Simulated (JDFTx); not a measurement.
Runs of JDFTx 1.7.0 (patched build) on Nb2InS4. The cell holds a slab with vacuum, 7 atoms: a = 3.339 Å, b = 3.339 Å, c = 26.876 Å, α = 90.00°, β = 90.00°, γ = 120.00°. 

```tsv
electric field across the slab	gap on the mesh (eV)	largest force (eV/Å)
0.15 V/Å	none	(a)
0 V/Å	none	0.22
0.3 V/Å	none	0.25
-0.3 V/Å	none	0.25
```

Alike in all rows: task finite electric field; level revPBE; potentials or basis PseudoDojo-SR-PBE-0.5-standard with smoothed tails; no spin polarisation; cell as given; k mesh 4 × 4 × 1; cutoff (eV) 1116; smearing fermi-dirac 0.05 eV; the mesh is coarse, so values aren't converged.

Task: Estimate the missing entries.

Result: (a) 0.23.

Caveats: all runs use coarse meshes; forces may be off by hundredths of an eV/Å; the slab's dipole is good to some per cent; the potentials were made for another functional, which shifts forces and pressure; the empty levels aren't tightly converged (some runs).

A k mesh can miss the band edges, and the runs leave out spin-orbit coupling on In, Nb.

A gap of «none» marks a metal or a gap under the smearing width.

Timing: 4 timed runs behind this (inputs of 7 atoms) needed 8.2 to 9.8 min of wall time each, on one thread of Arm Neoverse V2. Launch command: `jdftx -c 1 -i Nb2InS4.in -o Nb2InS4.out`. The hosts were shared, so the times are rough.
